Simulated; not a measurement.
**BaAlGeH: squeezing one contact**

An exercise on one series of results from a longer session: the logs are not shown, and one member is left open.

Method: DFT, PBE, PAW with the program's default frozen-core files, scalar-relativistic.

### The structure to begin with

The structure is trigonal, space group P3m1 (No. 156). The conventional cell has a = 4.382 Å, b = 4.382 Å, c = 5.250 Å, α = 90.00°, β = 90.00°, γ = 120.00°. Ba (site symmetry 3m) is surrounded by 3 H at 2.62 Å. Around Al (site symmetry 3m) lie 1 H at 1.74 Å. Ge (site symmetry 3m) has 3 Al at 2.57 Å in its first shell of neighbours. H (site symmetry 3m) is surrounded by 1 Al at 1.74 Å.

Coordinates:

```cif
data_structure
_symmetry_space_group_name_H-M 'P3m1'
_symmetry_Int_Tables_number 156
_cell_length_a 4.3823
_cell_length_b 4.3823
_cell_length_c 5.2501
_cell_angle_alpha 90.000
_cell_angle_beta 90.000
_cell_angle_gamma 120.000
_cell_volume 87.32
loop_
_atom_site_label
_atom_site_type_symbol
_atom_site_symmetry_multiplicity
_atom_site_Wyckoff_symbol
_atom_site_fract_x
_atom_site_fract_y
_atom_site_fract_z
_atom_site_occupancy
Ba1 Ba 1 b 0.33333 0.66667 0.09902 1
Al1 Al 1 a 0.00000 0.00000 0.64135 1
Ge1 Ge 1 c 0.66667 0.33333 0.55274 1
H1 H 1 a 0.00000 0.00000 0.97289 1
```

The file gives the conventional cell by its symmetry; the runs use the cell typed in the input.

Atoms are numbered in the order of the input: Ba1, Al2, Ge3, H4.

The first run:

File input.yaml:

```yaml
crystal:
  lattice:
    - [4.3823160144, 0.0, 0.0]
    - [-2.1911580072, 3.7951969959, 0.0]
    - [0.0, 0.0, 5.250054]
  atoms:
    - { symbol: Ba, position: [0.3333333333, 0.6666666667, 0.099017] }
    - { symbol: Al, position: [0.0, 0.0, 0.641351] }
    - { symbol: Ge, position: [0.6666666667, 0.3333333333, 0.552739] }
    - { symbol: H, position: [0.0, 0.0, 0.972894] }
kpoints:
  mp_grid: { grid: [5, 5, 4] }
scf:
  occupations: { method: fermi_dirac, width: 0.03 }
hamiltonian:
  xc: pbe
  pseudopotentials: { kind: paw }
output:
  forces: true
  stress: true
  eigenvalues: true
  populations: true
```

The run is started by

```bash
dft run input.yaml --threads 1 --pin off --max-ram 3072MiB --backend cpu --events-out ev --progress --plain --runs-dir out
```

Among the steps run: Shortest bond scaled by 1, PAW; Shortest bond scaled by 0.95, PAW; Shortest bond scaled by 0.9, PAW; Shortest bond scaled by 0.75, PAW; Shortest bond scaled by 0.7, PAW; Shortest bond scaled by 0.7, PAW (cutoff 600 eV).

One table of the session follows, with a row left open; its other results are not shown here.

```
             method  length (Å)  F from the given length (eV/cell)  force along the bond (eV/Å)  pressure (GPa)  gap on the k mesh (eV)  largest force (eV/Å)
                PAW       1.218                              2.011                       11.648            7.34                    0.80                12.034
                PAW       1.305                                  ?                            ?               ?                       ?                     ?
                PAW       1.567                              0.117                        1.553            0.82                    0.87                 1.673
                PAW       1.654                              0.025                        0.620            0.11                    0.88                 0.685
                PAW       1.741                              0.000                       -0.001           -0.37                    0.90                 0.038
PAW (cutoff 600 eV)       1.218                                  –                       11.644            7.34                    0.80                12.030
```

Q: Estimate the row for PAW, 1.305 from the others.

As computed: F from the given length (eV/cell): 1.181; force along the bond (eV/Å): 7.672; pressure (GPa): 4.95; gap on the k mesh (eV): 0.83; largest force (eV/Å): 7.984.

Run times: 6 timed runs behind this (inputs of 4 atoms) took 4.2 to 7.3 s of wall time each (median 5 s), on one thread of Intel Xeon Platinum 8259CL (Skylake/Cascade Lake). The hosts were shared, so the times are rough. The program was a development build.
